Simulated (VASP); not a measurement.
Input of a VASP 6.6.1 run:

INCAR

```
ALGO     = Normal         # electronic algorithm
EDIFF    = 1E-7           # SCF threshold, eV
ENCUT    = 520            # plane-wave cutoff, eV
GGA      = PE             # functional
ISIF     = 2              # what is computed and relaxed
ISMEAR   = -1             # smearing method
LASPH    = T              # aspherical terms in the spheres
LCHARG   = F              # write CHGCAR
LREAL    = F              # projectors in reciprocal space
LWAVE    = F              # write WAVECAR
NBANDS   = 12             # bands
NELM     = 100            # most SCF steps
PREC     = Accurate       # precision mode
SIGMA    = 0.05           # smearing width, eV
```

File KPOINTS:

```
k-points
0
Gamma
  11 11 11
```

POSCAR

```
Pa
1.0
   -1.9625000000      1.9625000000      1.6190000000
    1.9625000000     -1.9625000000      1.6190000000
    1.9625000000      1.9625000000     -1.6190000000
Pa
1
Direct
    0.0000000000      0.0000000000      0.0000000000
```

Potentials or basis: VASP PAW PBE potentials, release 64 (Pa).

The run is started by

```sh
$ cat potpaw_PBE.64/Pa/POTCAR > POTCAR
$ mpirun -np 1 vasp_std > vasp.out
```

Task: Predict the band gap on the k mesh.

Result: None (metal or under the smearing width).

Task: Predict the pressure.

Result: -0.6 GPa.

Stress tensor (GPa, compression positive):
```
 0.29  0.00  0.00
 0.00  0.29  0.00
 0.00  0.00 -2.36
```

Caveat: spin-orbit coupling is left out, which moves the levels of the heavy elements.

The PBE single point behind this took 16 s of wall time on one MPI rank of Intel Xeon 6975P-C (Granite Rapids). The host was shared with other jobs.
